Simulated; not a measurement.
# Pt (Fm-3m): notebook

One crystal, Pt, is run at these levels: PBEsol, RPBE+U, BLYP; tasks: relaxation of cell and atoms, single point, electron localisation function.

Program: an electronic-structure code. These are calculated values, not measurements. Logs are shortened: lines on timing, memory, paths and dates and some standing lists are left out, and cuts for length are marked.

### Step 1. Starting point

Symmetry: Fm-3m, No. 225, cubic system. Conventional cell: a = 3.922 Å, b = 3.922 Å, c = 3.922 Å, α = 90.00°, β = 90.00°, γ = 90.00°. Pt (site symmetry m-3m) is surrounded by 12 Pt at 2.77 Å.

### Step 2. Relaxation of cell and atoms, PBEsol

input.yaml

```yaml
crystal:
  lattice:
    - [0.0, 1.9609, 1.9609]
    - [1.9609, 0.0, 1.9609]
    - [1.9609, 1.9609, 0.0]
  atoms:
    - { symbol: Pt, position: [0.0, 0.0, 0.0] }
hamiltonian:
  xc: pbesol
  pseudopotentials: { kind: paw }
kpoints:
  mp_grid: { grid: [12, 12, 12] }
scf:
  occupations: { method: fermi_dirac, width: 0.05 }
output:
  forces: true
  stress: true
  write_density: true
  write_potential: true
  elf: true
  volumetric_format: npy
relax:
  f_tol: 0.01
  max_steps: 40
  cell: { stress_tol: 0.05 }
```

Potentials or basis: built-in PAW.

Command:

```console
$ dft run input.yaml --threads 2 --pin off --max-ram 5632MiB --backend cpu --events-out ev --progress --plain --runs-dir out
```

Standard output:

```text
Warning: RAYON_NUM_THREADS=2 ignored (pool sized by the plan → 2); use --threads N
Engine: dft, aarch64-unknown-linux-gnu
Pseudopotentials: kind: paw
Pseudopotential: Pt, paw, valence charge 18, recommended cutoff 420 eV (normal), Pt.paw
Functional definition: PBEsol
  exchange = pbesol_x
  correlation = pbesol_c
Crystal: 1 atoms, lattice volume = 15.080 Å³
Basis set: ecut = 420 eV, 283 PW (Γ), exchange–correlation on 40×40×40 points (8 copies of the dense FFT grid, shifted against one another)
Bands: 13, of which v1, the nominal top of the filled ones, is band 9 counted from 1 (8 counted from 0)
Symmetry: 48 space group operations
Space group: Fm-3m (ITA 225), of the structure as read, at distance tolerance 2.5e-5 Å
k-points: 72 of 1728
Non-local potential: Pt, projectors of the file, l = 0: 3, l = 1: 2, l = 2: 2, l = 3: 1
PAW form: soft (Blöchl's): semilocal exchange-correlation on the pseudo side does not see the compensation charge
PAW frozen core: Pt, regenerated for the run's functional, and the local potential with it (the file was generated under x = pbe(κ = 0.804, μ = 0.2195149727645171), c = pbe(β = 0.06672455060314922))
PAW one-centre angular grid: Pt, 590 points (default); XC on 64 Gauss nodes
Initial density: superposition of atomic densities (neutral atoms: chi_scale 0, normalization atom), corrected by the library's trained network
Initial wavefunctions: pseudopotential atomic-orbital guess
Functional: x = pbesol(κ = 0.804, μ = 0.12345679012345678), c = pbesol(β = 0.046)
SCF iter   1: F=—  HF=-12383.830153 eV  |F-HF|=—  |Δ(HF+E_count)|=         —  Δρ=6.03e-3  dr2=4.15e-3  ethr=1.77e-3  ⟨swp⟩=5.1  Hψ=5186  notcnv=0
preconditioner: auto → none  [metal: Δε(μ)=0.006 eV  Ē_g=14.165 eV  σ=0.050 eV  W_gap=0.03  n_scr=8 (ndim 8)  ℏωp=30.2 eV  f_vac=0.000  D(μ)=2.05/eV (n_scr^D=26)  sad-step TF]
SCF iter   2: F=—  HF=-12383.829209 eV  |F-HF|=—  |Δ(HF+E_count)|=   9.44e-4  Δρ=2.71e-3  dr2=7.34e-4  ethr=2.30e-5  ⟨swp⟩=1.5  Hψ=1610  notcnv=0
SCF iter   3: F=—  HF=-12383.829083 eV  |F-HF|=—  |Δ(HF+E_count)|=   1.26e-4  Δρ=3.52e-4  dr2=5.49e-6  ethr=4.08e-6  ⟨swp⟩=2.0  Hψ=1273  notcnv=0
SCF iter   4: F=—  HF=-12383.829092 eV  |F-HF|=—  |Δ(HF+E_count)|=   8.81e-6  Δρ=5.94e-5  dr2=1.34e-7  ethr=3.05e-8  ⟨swp⟩=2.5  Hψ=1483  notcnv=0
iter 5 did not close the SCF: its close was put off for the readings that it lacked (scf_convergence_deferred on its scf_iter line)
SCF iter   5: F=-12383.829092 eV  HF=-12383.829092 eV  |F-HF|=3.61e-9  |Δ(HF+E_count)|=   9.26e-8  Δρ=7.32e-6  dr2=6.11e-9  ethr=7.43e-10  ⟨swp⟩=2.5  Hψ=1622  notcnv=0
SCF iter   6: F=-12383.829092 eV  HF=-12383.829092 eV  |F-HF|=2.18e-11  |Δ(HF+E_count)|=  9.62e-10  Δρ=7.14e-7  dr2=4.12e-11  ethr=3.40e-11  ⟨swp⟩=4.4  Hψ=4560  notcnv=0
SCF 1 converged in 6 iterations: F = -12383.829092 eV  dr2 = 4.12e-11
relax step   1: F+E_penalty+E_count = -12383.82909162 eV  Δ(F+E_penalty+E_count) = +0.000e0 eV  max|allowed force component| = 0.000e0 eV/Å  Δτ_max = 0.0000 Å  P = -0.614 GPa  Ω = 15.080 Å³  (6 SCF iters, dr2 threshold 1.00e-7 eV, accepted)
Crystal: 1 atoms, lattice volume = 14.989 Å³
Initial density: handed on by an earlier stage of this run
Initial wavefunctions: those handed on with the density
iter 1 solved again at ethr=8.95e-8 eV; its pass at ethr=3.10e-3 eV (dr2=1.61e-5 eV) is discarded
SCF iter   1: F=—  HF=-12383.828991 eV  |F-HF|=—  |Δ(HF+E_count)|=         —  Δρ=4.47e-4  dr2=1.88e-5  ethr=8.95e-8  ⟨swp⟩=2.0  Hψ=6136  notcnv=0
preconditioner: auto → none  [metal: Δε(μ)=0.007 eV  Ē_g=14.250 eV  σ=0.050 eV  W_gap=0.03  n_scr=8 (ndim 8)  ℏωp=30.3 eV  f_vac=0.000  D(μ)=2.02/eV (n_scr^D=26)]
SCF iter   2: F=—  HF=-12383.828987 eV  |F-HF|=—  |Δ(HF+E_count)|=   3.88e-6  Δρ=2.10e-4  dr2=2.19e-6  ethr=8.95e-8  ⟨swp⟩=2.0  Hψ=1284  notcnv=0
SCF iter   3: F=—  HF=-12383.828987 eV  |F-HF|=—  |Δ(HF+E_count)|=   1.14e-7  Δρ=8.01e-5  dr2=3.53e-7  ethr=1.22e-8  ⟨swp⟩=2.1  Hψ=1607  notcnv=0
SCF iter   4: F=-12383.828987 eV  HF=-12383.828987 eV  |F-HF|=5.20e-10  |Δ(HF+E_count)|=   3.56e-8  Δρ=4.88e-6  dr2=8.91e-10  ethr=5.56e-10  ⟨swp⟩=6.9  Hψ=4547  notcnv=0
SCF 2 converged in 4 iterations: F = -12383.828987 eV  dr2 = 8.91e-10
relax step   2: F+E_penalty+E_count = -12383.82898727 eV  Δ(F+E_penalty+E_count) = +1.044e-4 eV  max|allowed force component| = 0.000e0 eV/Å  Δτ_max = 0.0000 Å  P = +1.119 GPa  Ω = 14.989 Å³  energy of the carried Pulay correction = +3.546e-5 eV  (4 SCF iters, dr2 threshold 1.00e-7 eV, rejected (line search))
Crystal: 1 atoms, lattice volume = 15.048 Å³
iter 1 solved again at ethr=3.52e-8 eV; its pass at ethr=3.10e-3 eV (dr2=6.34e-6 eV) is discarded
SCF iter   1: F=—  HF=-12383.829167 eV  |F-HF|=—  |Δ(HF+E_count)|=         —  Δρ=2.88e-4  dr2=7.86e-6  ethr=3.52e-8  ⟨swp⟩=2.0  Hψ=6007  notcnv=0
preconditioner: auto → none  [metal: Δε(μ)=0.007 eV  Ē_g=14.208 eV  σ=0.050 eV  W_gap=0.03  n_scr=8 (ndim 8)  ℏωp=30.3 eV  f_vac=0.000  D(μ)=2.02/eV (n_scr^D=26)]
SCF iter   2: F=—  HF=-12383.829171 eV  |F-HF|=—  |Δ(HF+E_count)|=   4.35e-6  Δρ=1.35e-4  dr2=9.16e-7  ethr=3.52e-8  ⟨swp⟩=2.0  Hψ=1299  notcnv=0
SCF iter   3: F=—  HF=-12383.829167 eV  |F-HF|=—  |Δ(HF+E_count)|=   4.27e-6  Δρ=5.21e-5  dr2=1.49e-7  ethr=5.09e-9  ⟨swp⟩=2.1  Hψ=1601  notcnv=0
SCF iter   4: F=—  HF=-12383.829167 eV  |F-HF|=—  |Δ(HF+E_count)|=   1.24e-8  Δρ=2.95e-6  dr2=3.95e-10  ethr=8.27e-10  ⟨swp⟩=1.1  Hψ=943  notcnv=0
SCF iter   5: F=-12383.829167 eV  HF=-12383.829167 eV  |F-HF|=1.82e-12  |Δ(HF+E_count)|=  3.78e-10  Δρ=4.20e-7  dr2=9.58e-12  ethr=1.00e-12  ⟨swp⟩=4.0  Hψ=4334  notcnv=0
SCF 3 converged in 5 iterations: F = -12383.829167 eV  dr2 = 9.58e-12
relax step   3: F+E_penalty+E_count = -12383.82916666 eV  Δ(F+E_penalty+E_count) = -7.504e-5 eV  max|allowed force component| = 0.000e0 eV/Å  Δτ_max = 0.0000 Å  P = -0.005 GPa  Ω = 15.048 Å³  energy of the carried Pulay correction = +1.259e-5 eV  (5 SCF iters, accepted)
Initial wavefunctions: pseudopotential atomic-orbital guess (no wavefunctions were taken with the density)
iter 1 solved again at ethr=5.89e-9 eV; its pass at ethr=3.10e-3 eV (dr2=1.06e-6 eV) is discarded
SCF iter   1: F=—  HF=-12383.829144 eV  |F-HF|=—  |Δ(HF+E_count)|=         —  Δρ=9.94e-6  dr2=2.58e-9  ethr=5.89e-9  ⟨swp⟩=3.0  Hψ=7675  notcnv=0
preconditioner: auto → none  [metal: Δε(μ)=0.007 eV  Ē_g=14.207 eV  σ=0.050 eV  W_gap=0.03  n_scr=8 (ndim 8)  ℏωp=30.3 eV  f_vac=0.000  D(μ)=2.02/eV (n_scr^D=26)]
SCF iter   2: F=—  HF=-12383.829143 eV  |F-HF|=—  |Δ(HF+E_count)|=   2.35e-7  Δρ=4.57e-6  dr2=4.88e-10  ethr=1.43e-11  ⟨swp⟩=2.2  Hψ=1595  notcnv=0
SCF iter   3: F=—  HF=-12383.829143 eV  |F-HF|=—  |Δ(HF+E_count)|=  1.09e-10  Δρ=1.07e-6  dr2=8.45e-11  ethr=2.71e-12  ⟨swp⟩=2.6  Hψ=1522  notcnv=0
SCF iter   4: F=-12383.829143 eV  HF=-12383.829143 eV  |F-HF|=3.64e-12  |Δ(HF+E_count)|=  1.27e-11  Δρ=2.22e-7  dr2=1.47e-12  ethr=1.00e-12  ⟨swp⟩=3.2  Hψ=4157  notcnv=0
SCF 4 converged in 4 iterations: F = -12383.829143 eV  dr2 = 1.47e-12
relax step   4: F+E_penalty+E_count = -12383.82914340 eV  Δ(F+E_penalty+E_count) = +2.326e-5 eV  max|allowed force component| = 0.000e0 eV/Å  Δτ_max = 0.0000 Å  P = -0.003 GPa  Ω = 15.048 Å³  stress off target by 2.73e-3 GPa  SCF on the basis re-selected at this cell (its energy is not comparable with the rows above)  (4 SCF iters)
basis re-selected at this cell: Δ(F+E_penalty+E_count) = +2.326e-5 eV, ΔP = +0.002 GPa vs the last step (what re-selecting the basis moved, of the pressure what is left beyond the Pulay correction that the steps carried, after the strain that the cell walked since its last selection, with what the two solves' SCF thresholds leave and, on support functions, any second-order correction that the steps lacked; it is no measure of the basis error at this ecutwfc). This SCF's stress stands 2.73e-3 GPa from its target on what of the cell is left free (relax.cell.stress_tol is 5.00e-2 GPa) and its largest allowed force component is 0.00e0 eV/Å (relax.f_tol is 1.00e-2 eV/Å): within both
SCF converged after 4 iterations
Free energy (F): -12383.829143 eV
Harris-Foulkes:  -12383.829143 eV  (|F-HF|=3.64e-12)
Internal energy: -12383.813556 eV  (E = F + TS)
E sigma→0 (E₀):  -12383.821350 eV
Entropy (-TS):   -0.015587 eV (-15.587 meV/atom)
Fermi energy:    23.323807 eV
--- Per-component energies (eV) ---
  E_band       = -130.586972
  E_kinetic    = 638.120906
  E_local      = -1460.489157  (includes V_loc(G=0)·N_el)
  E_nonlocal   = 202.979500
  E_hartree    = 541.181327
  E_xc         = -260.475717
  E_vxc        = -302.591628  (∫ρ·V_xc dr)
  E_paw        = -9316.328873  (= ΣΔE_a)
  E_vpaw       = -290.969434  (= ΣTr[D̂ρ^β])
  E_aug_tail   = 0.000198  (compensation charges beyond the density's cutoff)
  E_ewald      = -2729.088722
  E_core_change = 0.286981  (= ΣΔE_core)
  E_smearing   = -0.015587  (= −TS)
  E_closure    = 0.000000  (closes the sum)
  Σ components = -12383.829143   (vs F -12383.829143, Δ=0.00e0)
--- Forces (eV/Å), atoms counted from 1 ---
  atom   1  Pt    -0.00000000    -0.00000000    -0.00000000
  max |Σ_I F_I| component: 1.07e-31 eV/Å
--- Stress (GPa, compression-positive) ---
       -0.002731      -0.000000       0.000000
       -0.000000      -0.002731      -0.000000
       -0.000000      -0.000000      -0.002731
  P = ⅓ Tr σ = -0.0027 GPa (-0.027 kbar)
--- Band table (eV; the first three rows and the last of 72) ---
  k-point 0: bands = ["-75.2531", "-29.2019", "-29.2019", "-29.2019", "12.9679", "19.4747", "19.4747", "19.4747", "21.6672", "21.6672", "37.8528", "42.7987", "42.7987"]
  k-point 1: bands = ["-75.2508", "-29.2348", "-29.2066", "-29.2066", "13.2474", "19.3526", "19.5837", "19.5837", "21.6084", "21.6084", "38.2785", "41.4753", "43.2229"]
  k-point 2: bands = ["-75.2447", "-29.3241", "-29.2195", "-29.2195", "14.0220", "19.1077", "19.8061", "19.8061", "21.5600", "21.5600", "39.1280", "39.2723", "44.4034"]
  k-point 71: bands = ["-75.2083", "-29.5206", "-29.5206", "-29.3863", "17.5788", "18.6945", "18.6945", "21.2799", "23.8111", "30.3878", "31.5451", "31.5451", "35.3293"]
--- Relaxed structure (3 steps of the walk, 2 accepted, 1 SCFs on fresh bases) ---
  F+E_penalty+E_count = -12383.82914340 eV   max|allowed force component| = 0.000e0 eV/Å   (the final SCF, on the basis selected at the relaxed cell)
  cell:  # Å, volume = 15.0476 Å³
    - [4.776911280839616e-35, 1.9595007738636345, 1.9595007738636345]
    - [1.9595007738636345, 1.2738430082238977e-34, 1.9595007738636345]
    - [1.9595007738636345, 1.9595007738636345, 3.7896829494660953e-34]
  atoms:
    - { symbol: Pt, position: [0.0, 0.0, 0.0] }
```

Run time: 1.6 s. Hardware: 2 threads of Arm Neoverse V2, shared host; peak memory 0.28 GiB.

What came out:

- Free energy: -12383.8291 eV
- Relaxed volume: 15.05 Å³/atom
- Relaxed cell: a = 2.771 Å, b = 2.771 Å, c = 2.771 Å, α = 60.00°, β = 60.00°, γ = 60.00°
- Space group after relaxing (to 0.05 Å): Fm-3m (No. 225)
- Energy gained by relaxing: 0.1 meV/atom
- Ionic steps: 3
- Pressure after relaxing: 0.0 GPa
- Band gap on the k mesh: none (metal or under the smearing width)

Final structure:
```yaml
crystal:
  lattice:
    - [0.00000, 1.95950, 1.95950]
    - [1.95950, 0.00000, 1.95950]
    - [1.95950, 1.95950, 0.00000]
  atoms:
    - { symbol: Pt, position: [0.00000, 0.00000, 0.00000] }
```

Caveat: the plane-wave basis is chosen anew once the cell has moved, so the energies of steps on either side of that aren't comparable; the PAW data sets come from PBE, with cores solved anew for the run's functional, which leaves a small shift of forces and pressure.

(Part 1 of 3 ends here.)
